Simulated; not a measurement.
Geometry optimisation: input, command and trajectory.

```yaml
crystal:
  lattice:
    - [6.5447557433, -1.9448583944, 0.0067700697]
    - [6.5447557433, 1.9448583944, 0.0067700697]
    - [-0.0550905674, 0.0, 4.0881671987]
  atoms:
    - { symbol: Nb, position: [0.8535782986, 0.8535782986, 0.9309380763] }
    - { symbol: Nb, position: [0.1464217014, 0.1464217014, 0.0690619237] }
    - { symbol: O, position: [0.851543744, 0.851543744, 0.4945825578] }
    - { symbol: O, position: [0.148456256, 0.148456256, 0.5054174422] }
    - { symbol: O, position: [0.0, 0.0, 0.0] }
    - { symbol: O, position: [0.6850157758, 0.6850157758, 0.0045144265] }
    - { symbol: O, position: [0.3149842242, 0.3149842242, 0.9954855735] }
basis:
  ecutwfc: 500
kpoints:
  mp_grid: { grid: [6, 6, 6] }
hamiltonian:
  xc: r2scan
scf:
  occupations: { method: gaussian, width: 0.02 }
output:
  forces: true
  stress: true
  eigenvalues: true
relax:
  adjacent_minimum: "off"
  f_tol: 0.01
  max_steps: 30
  cell: { stress_tol: 0.1, fix: [volume] }
```

```bash
dft run input.yaml --threads 2 --pin off --max-ram 5120MiB --backend cpu --events-out ev --progress --plain --runs-dir out
```

All numbers below come from an electronic-structure code, DFT r2SCAN, scalar-relativistic, plane waves, PAW.

The volume is held at 1.06 times that of the relaxed cell.

Of 7 frames 6 are shown, positions in Å and forces in eV/Å; the SCF threshold varies from step to step. Steps run on the plane waves of an earlier cell, with a Pulay correction in the pressure. The basis is chosen afresh for the last frame, the zero of the energies, and at times for earlier ones too; energy and pressure step there, also at an unchanged geometry.

```xyz
7
Lattice="6.5448 -1.9449 0.0068 6.5448 1.9449 0.0068 -0.0551 0.0000 4.0882" Properties=species:S:1:pos:R:3:forces:R:3 pbc="T T T" step=1 free_energy_over_end_meV_per_atom=3.24 pressure_GPa=-9.19
Nb   11.1216    0.0000    3.8174    0.0794    0.0000   -0.4370
Nb    1.9128    0.0000    0.2843   -0.0794    0.0000    0.4370
O    11.1190    0.0000    2.0335    0.0033    0.0000    0.6247
O     1.9154    0.0000    2.0682   -0.0033    0.0000   -0.6247
O     0.0000    0.0000    0.0000    0.0000    0.0000    0.0000
O     8.9663    0.0000    0.0277    0.0396    0.0000    0.0565
O     4.0681    0.0000    4.0740   -0.0396    0.0000   -0.0565
7
Lattice="6.5402 -1.9427 0.0079 6.5402 1.9427 0.0079 -0.0544 0.0000 4.0955" Properties=species:S:1:pos:R:3:forces:R:3 pbc="T T T" step=2 free_energy_over_end_meV_per_atom=1.33 pressure_GPa=-7.91
Nb   11.1160    0.0000    3.8463   -0.0059    0.0000   -0.3369
Nb    1.9100    0.0000    0.2650    0.0059    0.0000    0.3369
O    11.1130    0.0000    2.0733    0.0057    0.0000    0.2443
O     1.9131    0.0000    2.0379   -0.0057    0.0000   -0.2443
O     0.0000    0.0000    0.0000    0.0000    0.0000    0.0000
O     8.9636    0.0000    0.0274   -0.0071    0.0000   -0.0263
O     4.0625    0.0000    4.0839    0.0071    0.0000    0.0263
7
Lattice="6.5361 -1.9412 0.0113 6.5361 1.9412 0.0113 -0.0522 0.0000 4.1013" Properties=species:S:1:pos:R:3:forces:R:3 pbc="T T T" step=3 free_energy_over_end_meV_per_atom=0.71 pressure_GPa=-7.43
Nb   11.1115    0.0000    3.8499   -0.0015    0.0000   -0.1702
Nb    1.9085    0.0000    0.2741    0.0015    0.0000    0.1702
O    11.1103    0.0000    2.0840   -0.0048    0.0000    0.0886
O     1.9096    0.0000    2.0400    0.0048    0.0000   -0.0886
O     0.0000    0.0000    0.0000    0.0000    0.0000    0.0000
O     8.9575    0.0000    0.0335    0.0039    0.0000   -0.0275
O     4.0624    0.0000    4.0905   -0.0039    0.0000    0.0275
7
Lattice="6.5100 -1.9360 0.0088 6.5100 1.9360 0.0088 -0.0536 0.0000 4.1287" Properties=species:S:1:pos:R:3:forces:R:3 pbc="T T T" step=4 free_energy_over_end_meV_per_atom=0.04 pressure_GPa=-6.54
Nb   11.0642    0.0000    3.8481   -0.0214    0.0000    0.0319
Nb    1.9021    0.0000    0.2983    0.0214    0.0000   -0.0319
O    11.0642    0.0000    2.0922    0.0029    0.0000   -0.0644
O     1.9022    0.0000    2.0542   -0.0029    0.0000    0.0644
O     0.0000    0.0000    0.0000    0.0000    0.0000    0.0000
O     8.9212    0.0000    0.0325    0.0035    0.0000   -0.0120
O     4.0451    0.0000    4.1139   -0.0035    0.0000    0.0120
7
Lattice="6.4999 -1.9372 0.0047 6.4999 1.9372 0.0047 -0.0561 0.0000 4.1326" Properties=species:S:1:pos:R:3:forces:R:3 pbc="T T T" step=5 free_energy_over_end_meV_per_atom=0.00 pressure_GPa=-6.64
Nb   11.0418    0.0000    3.8394    0.0267    0.0000   -0.0025
Nb    1.9020    0.0000    0.3025   -0.0267    0.0000    0.0025
O    11.0441    0.0000    2.0824   -0.0025    0.0000    0.0011
O     1.8997    0.0000    2.0596    0.0025    0.0000   -0.0011
O     0.0000    0.0000    0.0000    0.0000    0.0000    0.0000
O     8.9074    0.0000    0.0279    0.0032    0.0000   -0.0008
O     4.0365    0.0000    4.1140   -0.0032    0.0000    0.0008
7
Lattice="6.4995 -1.9375 0.0050 6.4995 1.9375 0.0050 -0.0558 0.0000 4.1323" Properties=species:S:1:pos:R:3:forces:R:3 pbc="T T T" step=7 free_energy_over_end_meV_per_atom=0.00 pressure_GPa=-6.64
Nb   11.0419    0.0000    3.8396   -0.0051    0.0000   -0.0003
Nb    1.9012    0.0000    0.3028    0.0051    0.0000    0.0003
O    11.0438    0.0000    2.0825    0.0002    0.0000    0.0004
O     1.8993    0.0000    2.0598   -0.0002    0.0000   -0.0004
O     0.0000    0.0000    0.0000    0.0000    0.0000    0.0000
O     8.9068    0.0000    0.0287   -0.0013    0.0000    0.0004
O     4.0364    0.0000    4.1137    0.0013    0.0000   -0.0004
```

The run took 70 s on 2 threads of Intel(R) Xeon(R) 6975P-C (Granite Rapids), with other jobs on the host, peak memory 0.92 GiB.